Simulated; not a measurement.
A sublattice moved along a line in In3Sb

Computed with an electronic-structure code, DFT PBEsol+D3(BJ), scalar-relativistic, plane waves, PAW. Cutoff 420 eV, Γ-centred 10×10×10 k-points, Gaussian smearing of 0.15 eV. No spin polarisation. Energies are free energies at this smearing, counted from the undisturbed cell; pressure is positive in compression.

The undisturbed cell (relaxed at this level; it needn't be the usual structure):

```xyz
4
Lattice="4.6402 0.0000 0.0000 0.0000 4.6402 0.0000 0.0000 0.0000 4.6402" Properties=species:S:1:pos:R:3 pbc="T T T"
In    2.3201    2.3201    0.0000
In    2.3201    0.0000    2.3201
In    0.0000    2.3201    2.3201
Sb    0.0000    0.0000    0.0000
```

Every Sb atom is moved by x along the Cartesian unit vector (-0.707, -0.707, 0.000); the cell and all other atoms stay fixed. The cell is metallic on the mesh throughout.

```csv
x (Å),ΔE (meV/cell),force along x on the moved atoms (eV/Å),pressure (GPa)
-0.3000,65.2,0.51,0.7
-0.1500,14.4,0.20,0.2
0.0000,0.0,0.00,0.0
0.0750,3.5,-0.09,0.0
0.2250,34.1,-0.33,0.4
0.2625,48.0,-0.41,0.5
```

By symmetry 0.3000 repeats -0.3000, -0.2250 repeats 0.2250, 0.1500 repeats -0.1500, -0.0750 repeats 0.0750 in energy, with the opposite slope along the path.

Cost: 6 runs of about 3.3 core-minutes in all, on Intel Xeon Platinum 8488C (Sapphire Rapids) (shared hosts).